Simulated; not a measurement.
# CaSi2 under changes of volume

One of the cells (20.463 Å³/atom); the others are scaled copies at fixed shape and fractional positions:

```
CELL_PARAMETERS angstrom
4.10271 0.00000 0.00000
-2.05135 3.55305 0.00000
0.00000 0.00000 4.21125
ATOMIC_POSITIONS crystal
Ca 0.00000 0.00000 0.00000
Si 0.66667 0.33333 0.50000
Si 0.33333 0.66667 0.50000
```

Measurements of this composition are mostly on another form, of space group No. 166.

| Quantity | Value |
| --- | --- |
| Program | unnamed code |
| Functional | PBE |
| Potentials or basis | built-in PAW |
| Cutoff | 420 eV (not typed: the program's choice for these potentials) |
| k mesh | 8 × 8 × 6 |
| Occupations | fermi-dirac, width 0.05 eV |
| Spin | no spin polarisation |

```csv
volume (Å³/atom),energy over the lowest point (meV/atom),pressure (GPa)
19.235,15.70,4.2
19.644,6.93,2.7
20.053,1.83,1.3
20.463,0.00,0.1
20.872,1.08,-1.0
21.281,4.75,-1.9
21.690,?,?
```

Problem. What does the run at 21.690 Å³/atom give?

Solution. Energy over the lowest point 10.79 meV/atom; pressure -2.8 GPa.

Worked out: A Birch-Murnaghan fit of order 3 (a polynomial in V^(-2/3)) to the other rows has its minimum at 20.51 Å³/atom with B0 = V·E''(V) = 56 GPa and B' = 4.8 at fixed shape and positions, which overstates the stiffness. It gives 10.72 meV/atom at 21.690 Å³/atom, against the run's 10.79, and -dE/dV = -2.8 GPa, against -2.8.

Energies are extrapolated to zero smearing.

Run times: 7 timed runs behind this (PBE single point; inputs of 3 atoms) took 1.2 to 2.9 s of wall time each (median 1.6 s), on 2 threads of Intel Xeon at 2.7 GHz. Launch command: `dft run input.yaml --threads 2 --pin off --max-ram 5120MiB --backend cpu --events-out ev --progress --plain --runs-dir out`. The hosts were shared, so the times are rough. The program was a development build.
